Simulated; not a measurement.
Take a crystal in which Tl has been replaced by B on all its sites, with the cell rescaled by a rough guess (in some cases also distorted within its space group) and nothing relaxed:

```
B Cl
1.0
     3.36608    0.00000    0.00000
     0.00000    3.36608    0.00000
     0.00000    0.00000    3.36608
B Cl
1 1
Direct
  0.00000 0.00000 0.00000
  0.50000 0.50000 0.50000
```

Computed with DFT PBE, scalar-relativistic, plane waves, PAW.

Plane waves to 420 eV, a k mesh through Γ of 10×10×10 on the computed 2-atom cell and Gaussian smearing (0.02 eV); no spin polarisation.

(1) What pressure does the cell carry?

(2) Is it a metal on this mesh?

(3) What is its energy against the elements in their standard states?

Results:

(1) The pressure is -2.5 GPa (positive in compression), so the cell would contract.

(2) No: the gap is 0.50 eV, the least direct gap 0.87 eV.

(3) +1.763 eV/atom at this unrelaxed geometry, with the elements in the same functional.

Cost: 3 timed runs behind this (inputs of 2 to 12 atoms) needed 0.82 to 5.9 s of wall time each, on 1 to 8 threads (processor not recorded). Among them: PBE single point, 2.9 s on one thread. The program was a development build.
